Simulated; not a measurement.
# CuO (P4/mmm): settings compared

Aim: see how the results for CuO move with the level of theory and the settings. Levels: RPBE, revPBE, BLYP, r2SCAN. Tasks: projected density of states.

Program: an electronic-structure code. These are calculated values, not measurements. Logs are shortened: lines on timing, memory, paths and dates and some standing lists are left out, and cuts for length are marked.

**1. Starting point**

It takes space group P4/mmm (No. 123, tetragonal). Conventional cell: a = 4.161 Å, b = 4.161 Å, c = 3.888 Å, α = 90.00°, β = 90.00°, γ = 90.00°. Cu (site symmetry mmm) has 4 O at 1.94 to 2.08 Å as nearest neighbours. Cu (site symmetry 4/mmm) is surrounded by 6 O at 1.94 to 2.08 Å. Around O (site symmetry 4/mmm) lie 6 Cu at 1.94 to 2.08 Å. Around O (site symmetry mmm) lie 4 Cu at 1.94 to 2.08 Å.

Measurements of this composition are mostly on another form, of space group No. 15.

**2. Projected density of states, RPBE**

File input.yaml:

```yaml
crystal:
  lattice:
    - [4.160937, 0.0, 0.0]
    - [0.0, 4.160937, 0.0]
    - [0.0, 0.0, 3.887643]
  atoms:
    - { symbol: Cu, position: [0.5, 0.0, 0.5] }
    - { symbol: Cu, position: [0.0, 0.5, 0.5] }
    - { symbol: Cu, position: [0.0, 0.0, 0.0] }
    - { symbol: O, position: [0.0, 0.0, 0.5] }
    - { symbol: O, position: [0.5, 0.0, 0.0] }
    - { symbol: O, position: [0.0, 0.5, 0.0] }
hamiltonian:
  xc: rpbe
  pseudopotentials: { kind: paw }
kpoints:
  mp_grid: { grid: [7, 7, 7] }
scf:
  occupations: { method: fermi_dirac, width: 0.05 }
  n_extra_bands: 15
output:
  forces: true
  stress: true
  eigenvalues: true
  dos: { projected: true, de: 0.05, nscf_kmesh: { grid: [11, 11, 11] } }
  write_density: true
  write_potential: true
  elf: true
  volumetric_format: npy
```

Potentials or basis: built-in PAW.

The run is started by

```console
dft run input.yaml --threads 2 --pin off --max-ram 5632MiB --backend cpu --events-out ev --progress --plain --runs-dir out
```

Standard output:

```text
Warning: RAYON_NUM_THREADS=2 ignored (pool sized by the plan → 2); use --threads N
scf.n_extra_bands = 15 over 38 filled bands (N_el = 75.0): the run solves 53 bands
Engine: dft, aarch64-unknown-linux-gnu
Pseudopotentials: kind: paw
Pseudopotential: Cu, paw, valence charge 19, recommended cutoff 420 eV (normal), Cu.paw
Pseudopotential: O, paw, valence charge 6, recommended cutoff 420 eV (normal), O.paw
Functional definition: RPBE
  parameter kappa = 0.804
  parameter beta = 0.06672455060314922
  exchange = rpbe_x(kappa = kappa, mu = beta*pi^2/3)
  correlation = pbe_c(beta = beta)
Crystal: 6 atoms, lattice volume = 67.308 Å³
Basis set: ecut = 420 eV, 1309 PW (Γ), exchange–correlation on 60×60×54 points (8 copies of the dense FFT grid, shifted against one another)
Bands: 53, of which v1, the nominal top of the filled ones, is band 38 counted from 1 (37 counted from 0)
Symmetry: 16 space group operations
Space group: P4/mmm (ITA 123), of the structure as read, at distance tolerance 4.1e-5 Å
k-points: 40 of 343
Non-local potential: Cu, projectors of the file, l = 0: 3, l = 1: 2, l = 2: 3, l = 3: 1
Non-local potential: O, projectors of the file, l = 0: 2, l = 1: 2, l = 2: 1
PAW form: soft (Blöchl's): semilocal exchange-correlation on the pseudo side does not see the compensation charge
PAW frozen core: Cu, regenerated for the run's functional, and the local potential with it (the file was generated under x = pbe(κ = 0.804, μ = 0.2195149727645171), c = pbe(β = 0.06672455060314922))
PAW frozen core: O, regenerated for the run's functional, and the local potential with it (the file was generated under x = pbe(κ = 0.804, μ = 0.2195149727645171), c = pbe(β = 0.06672455060314922))
PAW one-centre angular grid: Cu, 590 points (default); XC on 64 Gauss nodes
PAW one-centre angular grid: O, 110 points (default); XC on 64 Gauss nodes
Initial density: superposition of atomic densities (neutral atoms: chi_scale 0, normalization atom), corrected by the library's trained network
Initial wavefunctions: pseudopotential atomic-orbital guess
Functional: x = rpbe, c = pbe(β = 0.06672455060314922)
SCF iter   1: F=—  HF=-21592.996385 eV  |F-HF|=—  |Δ(HF+E_count)|=         —  Δρ=1.18e-2  dr2=6.29e-2  ethr=1.77e-3  ⟨swp⟩=5.7  Hψ=8031  notcnv=0  defer=63
preconditioner: auto → LDOS  [metal: Δε(μ)=0.015 eV  Ē_g=15.529 eV  σ=0.050 eV  W_gap=0.07  n_scr=26 (ndim 8)  ℏωp=32.3 eV  f_vac=0.127  D(μ)=3.41/eV (n_scr^D=30)  β→1.0]
SCF iter   2: F=—  HF=-21593.009916 eV  |F-HF|=—  |Δ(HF+E_count)|=   1.35e-2  Δρ=1.36e-2  dr2=6.58e-2  ethr=8.38e-5  ⟨swp⟩=2.0  Hψ=4057  notcnv=0  defer=355
SCF iter   3: F=—  HF=-21592.988997 eV  |F-HF|=—  |Δ(HF+E_count)|=   2.09e-2  Δρ=4.76e-3  dr2=9.31e-3  ethr=8.38e-5  ⟨swp⟩=2.0  Hψ=3302  notcnv=0  defer=355
SCF iter   4: F=—  HF=-21592.987293 eV  |F-HF|=—  |Δ(HF+E_count)|=   1.70e-3  Δρ=1.40e-3  dr2=7.75e-4  ethr=1.24e-5  ⟨swp⟩=2.0  Hψ=2348  notcnv=0  defer=355
SCF iter   5: F=—  HF=-21592.987194 eV  |F-HF|=—  |Δ(HF+E_count)|=   9.88e-5  Δρ=7.26e-4  dr2=2.80e-4  ethr=1.03e-6  ⟨swp⟩=2.0  Hψ=2600  notcnv=0  defer=355
SCF iter   6: F=—  HF=-21592.987179 eV  |F-HF|=—  |Δ(HF+E_count)|=   1.51e-5  Δρ=1.28e-4  dr2=1.07e-5  ethr=3.73e-7  ⟨swp⟩=1.4  Hψ=1797  notcnv=0  defer=355
SCF iter   7: F=—  HF=-21592.987051 eV  |F-HF|=—  |Δ(HF+E_count)|=   1.28e-4  Δρ=5.25e-5  dr2=1.65e-6  ethr=1.42e-8  ⟨swp⟩=2.0  Hψ=2795  notcnv=0  defer=355
SCF iter   8: F=—  HF=-21592.987051 eV  |F-HF|=—  |Δ(HF+E_count)|=   2.30e-7  Δρ=3.04e-5  dr2=4.55e-7  ethr=2.20e-9  ⟨swp⟩=1.9  Hψ=2136  notcnv=0  defer=355
SCF iter   9: F=-21592.987051 eV  HF=-21592.987051 eV  |F-HF|=9.31e-8  |Δ(HF+E_count)|=   5.43e-9  Δρ=1.35e-5  dr2=9.55e-8  ethr=1.33e-10  ⟨swp⟩=12.6  Hψ=15516  notcnv=0
SCF 1 converged in 9 iterations: F = -21592.987051 eV  dr2 = 9.55e-8
NSCF: frozen V_eff on 126 k-points
SCF converged after 9 iterations
Free energy (F): -21592.987051 eV
Harris-Foulkes:  -21592.987051 eV  (|F-HF|=9.31e-8)
Internal energy: -21592.957411 eV  (E = F + TS)
E sigma→0 (E₀):  -21592.972231 eV
Entropy (-TS):   -0.029640 eV (-4.940 meV/atom)
Fermi energy:    10.208940 eV
--- Per-component energies (eV) ---
  E_band       = -1406.029566
  E_kinetic    = 1412.877703
  E_local      = -16082.595145  (includes V_loc(G=0)·N_el)
  E_nonlocal   = 1320.551653
  E_hartree    = 7013.210105
  E_xc         = -485.574384
  E_vxc        = -621.787940  (∫ρ·V_xc dr)
  E_paw        = -5484.406019  (= ΣΔE_a)
  E_vpaw       = -1461.484227  (= ΣTr[D̂ρ^β])
  E_aug_tail   = 0.008047  (compensation charges beyond the density's cutoff)
  E_ewald      = -9286.839884
  E_core_change = -0.189487  (= ΣΔE_core)
  E_smearing   = -0.029640  (= −TS)
  E_closure    = 0.000000  (closes the sum)
  Σ components = -21592.987051   (vs F -21592.987051, Δ=0.00e0)
--- Forces (eV/Å), atoms counted from 1 ---
  atom   1  Cu    -0.00000000    -0.00000000    -0.00000000
  atom   2  Cu    -0.00000000     0.00000000     0.00000000
  atom   3  Cu     0.00000000     0.00000000     0.00000000
  atom   4  O     -0.00000000     0.00000000     0.00000000
  atom   5  O      0.00000000    -0.00000000     0.00000000
  atom   6  O      0.00000000     0.00000000     0.00000000
  max |Σ_I F_I| component: 2.78e-28 eV/Å
--- Stress (GPa, compression-positive) ---
        6.379599       0.000000       0.000000
        0.000000       6.379599       0.000000
        0.000000       0.000000       7.271989
  P = ⅓ Tr σ = 6.6771 GPa (66.771 kbar)
--- Band table (eV; the first three rows and the last of 40) ---
  k-point 0: bands = ["-102.5728", "-102.0590", "-102.0580", "-59.9356", "-59.8322", "-59.8322", "-59.5021", "-59.5009", "-59.4197", "-59.4197", "-59.1844", "-59.1844", "-9.7245", "-7.6952", "-7.2711", "4.2787", "4.4287", "4.4287", "6.9207", "6.9207", "6.9829", "7.2459", "7.3339", "7.3452", "7.4071", "7.4071", "7.8833", "7.9051", "7.9491", "8.1795", "8.1795", "8.4272", "8.4532", "8.4532", "8.6817", "8.7297", "8.7297", "8.7460", "8.8358", "11.5475", "16.3624", "17.7928", "19.0510", "19.0510", "21.5488", "22.0194", "23.6668", "24.5732", "24.5732", "26.0297", "26.0297", "28.2991", "28.3922"]
  k-point 1: bands = ["-102.5728", "-102.0590", "-102.0580", "-59.9356", "-59.8322", "-59.8322", "-59.5022", "-59.5010", "-59.4197", "-59.4197", "-59.1844", "-59.1844", "-9.6583", "-7.7031", "-7.2311", "4.0077", "4.4499", "4.4499", "6.2995", "6.3265", "6.4538", "6.4538", "7.2774", "7.3803", "7.7587", "7.7587", "7.9189", "7.9539", "7.9539", "7.9926", "8.4129", "8.4542", "8.5231", "8.5231", "8.6819", "8.9883", "9.1195", "9.1195", "9.2354", "12.2337", "16.6820", "18.2235", "18.8337", "18.8337", "20.7147", "22.8650", "23.8067", "24.1551", "24.1551", "26.3756", "26.3756", "26.7340", "29.3391"]
  k-point 2: bands = ["-102.5727", "-102.0590", "-102.0580", "-59.9356", "-59.8321", "-59.8321", "-59.5023", "-59.5009", "-59.4198", "-59.4198", "-59.1844", "-59.1844", "-9.4972", "-7.7332", "-7.1387", "3.5632", "4.5198", "4.5198", "5.0826", "5.3558", "5.8884", "5.8884", "7.3627", "7.4175", "7.5030", "7.5030", "7.8366", "8.0578", "8.2505", "8.2505", "8.3741", "8.6824", "8.7928", "8.7928", "8.8587", "9.2549", "9.6298", "9.6298", "9.8679", "13.6922", "17.3346", "18.3582", "18.3582", "19.3600", "19.9308", "23.6422", "23.6422", "24.0798", "24.2342", "25.2172", "26.4650", "26.4650", "27.4959"]
  k-point 39: bands = ["-102.5728", "-102.0586", "-102.0585", "-59.9358", "-59.8323", "-59.8323", "-59.5015", "-59.5015", "-59.4249", "-59.4144", "-59.1893", "-59.1797", "-9.1344", "-7.3228", "-7.2858", "2.3812", "2.9463", "2.9545", "4.8853", "4.9573", "4.9616", "5.1761", "5.5184", "7.6212", "7.9149", "7.9644", "8.1341", "8.1932", "8.1962", "8.3612", "8.8017", "9.0081", "9.1435", "9.7422", "10.2786", "11.2225", "11.2737", "11.3327", "11.3608", "12.5382", "17.1096", "18.3468", "18.4273", "19.3761", "19.3957", "21.7168", "21.9627", "24.3805", "26.1978", "26.4869", "27.0966", "27.2314", "28.2170"]
```

It took 13 s on 2 threads of Arm Neoverse V2, shared host; peak memory 0.49 GiB.

What came out:

- Free energy: -21592.9871 eV
- Pressure: 6.7 GPa
- Band gap on the k mesh: none (metal or under the smearing width)
- Density of states at the Fermi level: 3.82 states/eV per cell

Stress tensor (GPa, compression positive):
```
6.38 0.00 0.00
0.00 6.38 0.00
0.00 0.00 7.27
```

States per cell in windows of 1 eV (zero at the Fermi level; states under -8 eV left out):
| from (eV) | total | Cu 3d | O 2p | Cu 4s | O 2s | Cu 3p |
| --- | --- | --- | --- | --- | --- | --- |
| -8.0 | 1.31 | 0.27 | 0.85 | 0.18 | 0.01 | 0.00 |
| -7.0 | 3.28 | 0.63 | 2.29 | 0.30 | 0.03 | 0.01 |
| -6.0 | 4.48 | 1.45 | 2.84 | 0.11 | 0.02 | 0.01 |
| -5.0 | 4.72 | 2.07 | 2.55 | 0.04 | 0.02 | 0.00 |
| -4.0 | 2.61 | 1.47 | 1.09 | 0.02 | 0.01 | 0.00 |
| -3.0 | 11.64 | 10.33 | 1.07 | 0.18 | 0.04 | 0.00 |
| -2.0 | 11.04 | 8.86 | 1.77 | 0.21 | 0.11 | 0.00 |
| -1.0 | 6.07 | 3.05 | 2.71 | 0.10 | 0.12 | 0.00 |
| 0.0 | 2.57 | 1.25 | 1.23 | 0.03 | 0.02 | 0.00 |
| 1.0 | 0.33 | 0.13 | 0.14 | 0.03 | 0.01 | 0.00 |
| 2.0 | 0.37 | 0.02 | 0.05 | 0.15 | 0.04 | 0.00 |
| 3.0 | 1.12 | 0.05 | 0.18 | 0.42 | 0.07 | 0.00 |
| 4.0 | 0.62 | 0.04 | 0.13 | 0.29 | 0.03 | 0.00 |
| 5.0 | 0.71 | 0.01 | 0.09 | 0.37 | 0.05 | 0.00 |
| 6.0 | 1.41 | 0.02 | 0.17 | 0.71 | 0.06 | 0.00 |
| 7.0 | 1.84 | 0.01 | 0.15 | 0.76 | 0.04 | 0.00 |

Caveat: the pressure holds a Pulay correction of +0.6 GPa for the finite cutoff; an odd number of electrons without spin polarisation forces a metal; a magnetic or distorted state may lie lower; the run has no spin polarisation; semilocal functionals often make such compounds metallic where correlation or magnetic order opens a gap, which also shifts bond lengths; the PAW data sets come from PBE, with cores solved anew for the run's functional, which leaves a small shift of forces and pressure.

**3. Projected density of states, revPBE**

input.yaml: that of step 2 with these lines changed.

```diff
@@ -13,3 +13,3 @@
 hamiltonian:
-  xc: rpbe
+  xc: revpbe
   pseudopotentials: { kind: paw }
@@ -25,5 +25 @@
   dos: { projected: true, de: 0.05, nscf_kmesh: { grid: [11, 11, 11] } }
-  write_density: true
-  write_potential: true
-  elf: true
-  volumetric_format: npy
```

Potentials or basis: built-in PAW.

The run is started by

```console
dft run input.yaml --threads 2 --pin off --max-ram 5632MiB --backend cpu --events-out ev --progress --plain --runs-dir out
```

Wall time 12 s (2 threads of Arm Neoverse V2, shared host); peak memory 0.44 GiB.

Results (log left out):

* Free energy: -21587.0485 eV
* Pressure: 5.3 GPa
* Band gap on the k mesh: none (metal or under the smearing width)
* Density of states at the Fermi level: 3.83 states/eV per cell

Stress tensor (GPa, compression positive):
```
5.22 0.00 0.00
0.00 5.22 0.00
0.00 0.00 5.59
```

Levels at points of the mesh, in eV from the Fermi level:
```
           k point  band 36  band 37  band 38  band 39  band 40  band 41
(0.00, 0.00, 0.00)    -1.48    -1.48    -1.46    -1.37     1.32     6.13
```

States per cell in windows of 1 eV (zero at the Fermi level; states under -8 eV left out):
| from (eV) | total | Cu 3d | O 2p | Cu 4s | O 2s |
| --- | --- | --- | --- | --- | --- |
| -8.0 | 1.16 | 0.24 | 0.75 | 0.16 | 0.01 |
| -7.0 | 3.23 | 0.63 | 2.23 | 0.31 | 0.03 |
| -6.0 | 4.42 | 1.37 | 2.85 | 0.11 | 0.02 |
| -5.0 | 4.79 | 2.10 | 2.59 | 0.04 | 0.02 |
| -4.0 | 2.64 | 1.46 | 1.14 | 0.02 | 0.01 |
| -3.0 | 11.08 | 9.77 | 1.08 | 0.17 | 0.03 |
| -2.0 | 11.39 | 9.33 | 1.66 | 0.22 | 0.10 |
| -1.0 | 6.23 | 3.15 | 2.76 | 0.10 | 0.12 |
| 0.0 | 2.67 | 1.30 | 1.27 | 0.04 | 0.03 |
| 1.0 | 0.44 | 0.19 | 0.20 | 0.03 | 0.01 |
| 2.0 | 0.35 | 0.02 | 0.04 | 0.14 | 0.04 |
| 3.0 | 1.11 | 0.05 | 0.18 | 0.41 | 0.07 |
| 4.0 | 0.64 | 0.04 | 0.13 | 0.30 | 0.03 |
| 5.0 | 0.69 | 0.01 | 0.08 | 0.36 | 0.05 |
| 6.0 | 1.40 | 0.02 | 0.17 | 0.70 | 0.06 |
| 7.0 | 1.81 | 0.01 | 0.15 | 0.77 | 0.04 |

Caveat: the pressure holds a Pulay correction of +0.6 GPa for the finite cutoff; an odd number of electrons without spin polarisation forces a metal; a magnetic or distorted state may lie lower; the run has no spin polarisation; semilocal functionals often make such compounds metallic where correlation or magnetic order opens a gap, which also shifts bond lengths; the PAW data sets come from PBE, with cores solved anew for the run's functional, which leaves a small shift of forces and pressure.

**4. Projected density of states, BLYP**

input.yaml: that of step 3 with these lines changed.

```diff
@@ -13,3 +13,3 @@
 hamiltonian:
-  xc: revpbe
+  xc: blyp
   pseudopotentials: { kind: paw }
```

The run is started by

```console
dft run input.yaml --threads 2 --pin off --max-ram 5632MiB --backend cpu --events-out ev --progress --plain --runs-dir out
```

Run time: 12 s. Hardware: 2 threads of Arm Neoverse V2, shared host; peak memory 0.45 GiB.

It converged, with:

```
Free energy                          : -21605.4801 eV
Pressure                             : 7.5 GPa
Band gap on the k mesh               : none (metal or under the smearing width)
Density of states at the Fermi level : 3.84 states/eV per cell
```

Stress tensor (GPa, compression positive):
```
7.37 0.00 0.00
0.00 7.37 0.00
0.00 0.00 7.92
```

Levels at points of the mesh, in eV from the Fermi level:
| k point | band 36 | band 37 | band 38 | band 39 | band 40 | band 41 |
| --- | --- | --- | --- | --- | --- | --- |
| (0.00, 0.00, 0.00) | -1.47 | -1.46 | -1.46 | -1.38 | 1.40 | 6.11 |

States per cell in windows of 1 eV (zero at the Fermi level; states under -8 eV left out):
```csv
from (eV),total,Cu 3d,O 2p,Cu 4s,O 2s
-8.0,1.23,0.26,0.79,0.16,0.01
-7.0,3.24,0.64,2.24,0.30,0.03
-6.0,4.68,1.54,2.95,0.11,0.02
-5.0,4.74,2.12,2.52,0.04,0.02
-4.0,2.67,1.57,1.06,0.02,0.01
-3.0,13.33,11.93,1.12,0.20,0.05
-2.0,9.51,7.25,1.87,0.20,0.10
-1.0,5.91,2.91,2.70,0.10,0.11
0.0,2.51,1.21,1.22,0.03,0.02
1.0,0.24,0.09,0.10,0.03,0.01
2.0,0.36,0.02,0.04,0.15,0.04
3.0,1.12,0.05,0.18,0.42,0.07
4.0,0.64,0.04,0.13,0.30,0.03
5.0,0.72,0.01,0.08,0.38,0.05
6.0,1.46,0.02,0.17,0.76,0.07
7.0,1.87,0.01,0.15,0.76,0.04
```

Caveat: the pressure holds a Pulay correction of +0.8 GPa for the finite cutoff; an odd number of electrons without spin polarisation forces a metal; a magnetic or distorted state may lie lower; the run has no spin polarisation; semilocal functionals often make such compounds metallic where correlation or magnetic order opens a gap, which also shifts bond lengths; the PAW data sets come from PBE, with cores solved anew for the run's functional, which leaves a small shift of forces and pressure.

(Continued in part 2 of 2.)
